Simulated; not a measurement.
AgPt: course of a relaxation

Theory: DFT PBE, scalar-relativistic, plane waves, PAW. (420 eV cutoff, 15×15×4 k-mesh, Gaussian smearing of 0.10 eV, no spin polarisation)

What was changed: biaxial strain in the a-b plane, c and atoms relaxed: -3.0 %.

Spin–orbit coupling is left out, which can shift energies with elements as heavy as these.

Input:

```yaml
crystal:
  lattice:
    - [2.7299260721, 0.0, 0.0]
    - [-1.364963036, 2.3641853288, 0.0]
    - [0.0, 0.0, 14.6236515119]
  atoms:
    - { symbol: Ag, position: [0.0, 0.0, 0.0] }
    - { symbol: Ag, position: [0.6666666667, 0.3333333333, 0.3333333333] }
    - { symbol: Ag, position: [0.3333333333, 0.6666666667, 0.6666666667] }
    - { symbol: Pt, position: [0.6666666667, 0.3333333333, 0.8333333333] }
    - { symbol: Pt, position: [0.3333333333, 0.6666666667, 0.1666666667] }
    - { symbol: Pt, position: [0.0, 0.0, 0.5] }
basis:
  ecutwfc: 420
kpoints:
  mp_grid: { grid: [15, 15, 4] }
hamiltonian:
  xc: pbe
scf:
  occupations: { method: gaussian, width: 0.1 }
output:
  forces: true
  stress: true
  eigenvalues: true
relax:
  adjacent_minimum: "off"
  f_tol: 0.008
  max_steps: 40
  cell: { stress_tol: 0.05, fix: [a, b, gamma] }
```

F is the free energy. Steps run on the plane waves of an earlier cell, but the last one, and at times one on the way, on a freshly chosen basis, so a repeated geometry can differ a little in energy. The held parts of the cell keep their stress, so P needn't end at zero.

Steps:

```
step F − F(1) (eV) largest force component (eV/Å) V (Å³/atom) P (GPa)
   1         0.0000                           0.000       15.730     9.21
   2         0.0011                           0.000       16.042     6.12
   3        -0.0068                           0.000       15.879     7.66
   4        -0.0068                           0.000       15.882     7.63
   5        -0.0071                           0.000       15.882     7.62
```

Relaxed structure:

```yaml
crystal:
  lattice:
    - [2.72993, 0.00000, 0.00000]
    - [-1.36496, 2.36419, 0.00000]
    - [0.00000, 0.00000, 14.76500]
  atoms:
    - { symbol: Ag, position: [0.00000, 0.00000, 0.00000] }
    - { symbol: Ag, position: [0.66667, 0.33333, 0.33333] }
    - { symbol: Ag, position: [0.33333, 0.66667, 0.66667] }
    - { symbol: Pt, position: [0.66667, 0.33333, 0.83333] }
    - { symbol: Pt, position: [0.33333, 0.66667, 0.16667] }
    - { symbol: Pt, position: [0.00000, 0.00000, 0.50000] }
```

The structure is trigonal, space group R-3m (No. 166). The conventional cell has a = 2.730 Å, b = 2.730 Å, c = 14.765 Å, α = 90.00°, β = 90.00°, γ = 120.00°. Ag (site symmetry -3m) has 6 Ag at 2.73 Å and 6 Pt at 2.92 Å as nearest neighbours. Pt (site symmetry -3m) is surrounded by 6 Pt at 2.73 Å and 6 Ag at 2.92 Å.

The run converged. The run took of the order of 80 core-seconds.